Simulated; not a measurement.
Input of a run:

Contents of input.yaml:

```yaml
crystal:
  lattice:
    - [4.1681106533, 0.0, 0.0]
    - [-2.0840553266, 3.6096897115, 0.0]
    - [0.0, 0.0, 6.83999007]
  atoms:
    - { symbol: In, position: [0.3333333333, 0.6666666667, 0.00019625] }
    - { symbol: In, position: [0.6666666667, 0.3333333333, 0.50019625] }
    - { symbol: P, position: [0.3333333333, 0.6666666667, 0.37480475] }
    - { symbol: P, position: [0.6666666667, 0.3333333333, 0.87480475] }
hamiltonian:
  xc: pbe
  pseudopotentials: { kind: paw }
kpoints:
  mp_grid: { grid: [7, 7, 4] }
scf:
  occupations: { method: gaussian, width: 0.018 }
output:
  forces: true
  stress: true
  eigenvalues: true
```

Potentials or basis: built-in PAW.

Run with:

```sh
$ dft run input.yaml --threads 2 --pin off --max-ram 5632MiB --backend cpu --events-out ev --progress --plain --runs-dir out
```

(1) Estimate the band gap on the k mesh.

(2) What does it give for the pressure?

Results:

(1) 0.66 eV, direct.

(2) 1.7 GPa.

Caveat: odd divisions of the mesh miss points on the zone boundary, where band edges often lie, so the gap on the mesh can be too wide; spin-orbit coupling is left out, which moves the levels of the heavy elements.

Cost: the PBE single point behind this (4 atoms in its input) took 2.4 s of wall time on 2 threads of Intel Xeon Platinum 8488C (Sapphire Rapids), with a peak memory of 0.41 GiB. The host was shared, so the time is rough. The program was a development build.
